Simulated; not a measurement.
The system is B5W2.

```
W B
1.0
     1.50550    0.86920    6.97667
    -1.50550    0.86920    6.97667
     0.00000   -1.73840    6.97667
W B
2 5
Direct
  0.92500 0.92500 0.92500
  0.07500 0.07500 0.07500
  0.50000 0.50000 0.50000
  0.66700 0.66700 0.66700
  0.33300 0.33300 0.33300
  0.81400 0.81400 0.81400
  0.18600 0.18600 0.18600
```

Base run:

```yaml
Program: an electronic-structure code
Functional: revPBE
Potentials_or_basis: built-in PAW
Cutoff: 420 eV
Density_cutoff: 1680 eV
k_mesh: 10 × 10 × 10
Occupations: fermi-dirac, width 0.05 eV
Spin: no spin polarisation
```

Its results: band gap on the k mesh none (metal or under the smearing width); pressure 31.8 GPa; largest force 0.510 eV/Å.

Question: The run is repeated on the same cell with these changes: functional from revPBE to r2SCAN; cutoff from 420 eV to 500 eV; density cutoff from 1680 eV to 2000 eV. What comes out?

Answer: Band gap on the k mesh none (metal or under the smearing width); pressure 23.3 GPa; largest force 0.571 eV/Å.

Caveats: the PAW data sets come from PBE, with cores solved anew for the run's functional, which leaves a small shift of forces and pressure; the potentials were made for another functional, which shifts forces and pressure (some runs); the pressure on the cell as given is tens of GPa (some runs).

Not every run made on this cell is shown here.

Wall-clock times with 7 atoms in the input: revPBE band structure, 5.5 s; r2SCAN band structure, 9.1 s. They ran on 4 threads of Arm Neoverse V2. Launch command: `dft run input.yaml --threads 4 --pin off --max-ram 11264MiB --backend cpu --events-out ev --progress --plain --runs-dir out`. The times give a sense of scale, and aren't a controlled comparison. The hosts were shared, and the program was a development build.
